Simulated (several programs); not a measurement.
## SrGaGeH (P3m1) from semi-empirical methods to plane-wave DFT

A 4-atom cell of SrGaGeH (P3m1) from a materials database, relaxed with r2SCAN in the unnamed code, was computed with several methods. Space group P3m1 (No. 156), trigonal; conventional cell a = 4.215 Å, c = 4.982 Å, 19.16 Å³ an atom. Sr is surrounded by 3 H at 2.48 Å and 6 Ge at 3.27–3.71 Å; Ga is surrounded by 1 H at 1.73 Å and 3 Ge at 2.50 Å; Ge is surrounded by 3 Ga at 2.50 Å and 6 Sr at 3.27–3.71 Å; H is surrounded by 1 Ga at 1.73 Å and 3 Sr at 2.48 Å. Calculated for a static, non-magnetic cell.

```
Sr Ga Ge H
1.0
     4.21457    0.00000    0.00000
    -2.10729    3.64993    0.00000
     0.00000    0.00000    4.98237
Sr Ga Ge H
1 1 1 1
Direct
  0.33333 0.66667 0.00279
  0.66667 0.33333 0.55798
  0.00000 0.00000 0.44031
  0.66667 0.33333 0.90452
```

Gaps and times are for a single point on this cell; volume and bulk modulus come from each method's own relaxation or energy curve at fixed shape, which is too stiff where a cell has free coordinates or axes. Times are rough, from shared hosts (Arm Neoverse V1). A double dagger marks a value from a curve with shape and coordinates held. A star marks a curve whose lowest point is an end point. PM6 (MOPAC), PM7 (MOPAC), GFN1-xTB (tblite) treat a cluster of cells at its zone centre, which samples few k points: where these miss a band edge, the gap comes out too large for that reason alone. Gaps from k meshes are read at a limited set of points (mesh, symmetry points, PBE's band edges), so each method's own least gap may be somewhat smaller. xTB and the PM methods were fitted mostly to molecules, and can miss a solid's gap by electronvolts. Minimal bases can be far off for gaps. Times of the plane-wave ladder aren't listed, since it ran on unlike processors and cards. GLLB-SC's gap includes the derivative discontinuity. G0W0 is at finite bands, cutoff and mesh. d marks a direct gap, i an indirect one (no mark: not told apart), a dash a value that wasn't computed or didn't pass its checks.

| method | kind | gap (eV) | own volume (Å³/atom) | bulk modulus (GPa) | atoms computed | processor time |
| --- | --- | --- | --- | --- | --- | --- |
| PBEsol | semilocal | – | 18.52 | – | 4 | – |
| PM7 (MOPAC) | semi-empirical | 5.87 | – | – | cluster | – |
| light PBE (260 eV and a coarse mesh) | light plane-wave | 0.50 d | – | – | 4 | 2.5 s |
| PM6 (MOPAC) | semi-empirical | 4.59 | – | – | cluster | – |
| GFN1-xTB (tblite) | tight binding | 0.34 | – | – | cluster | – |
| PBE/SZV (CP2K) | small basis | 0.46 i | 21.11*‡ | 47*‡ | 4 | – |
| LDA | semilocal | 0.29 d | – | – | 4 | – |
| PBE | semilocal | 0.54 d | 19.61 | 51‡ | 4 | – |
| PBE/DZVP (CP2K) | small basis | 0.46 i | 19.85‡ | 50‡ | 4 | – |
| GLLB-SC (GPAW) | model potential | 1.01 | – | – | 4 | – |
| r2SCAN | semilocal | 0.84 i | 19.16 | 58‡ | 4 | – |
| PBE+SOC | semilocal | 0.51 d | – | – | 4 | – |
| PBE/single zeta (GPAW) | small basis | 0.57 d | – | – | 4 | – |
| PBE0 | hybrid | 1.63 i | – | – | 4 | – |
| HSE06 | hybrid | 1.04 i | – | – | 4 | – |
| G0W0@PBE (120 eV screening cutoff) | many-body | 0.95 | – | – | 4 | – |

Against HSE06 (1.04 eV) and with closed or daggered gaps left aside, the nearest gap at the points sampled is that of GLLB-SC (GPAW) (-0.03 eV) and the farthest that of PM7 (MOPAC) (+4.83 eV). HSE06 is only a yardstick of convenience, and nearness to it can be luck.

Volumes against r2SCAN's: PBEsol -3.3 %, PBE +2.3 %.

Runs without a result: GFN2-xTB (tblite) (single point).

Only the rows marked +SOC include spin-orbit coupling.
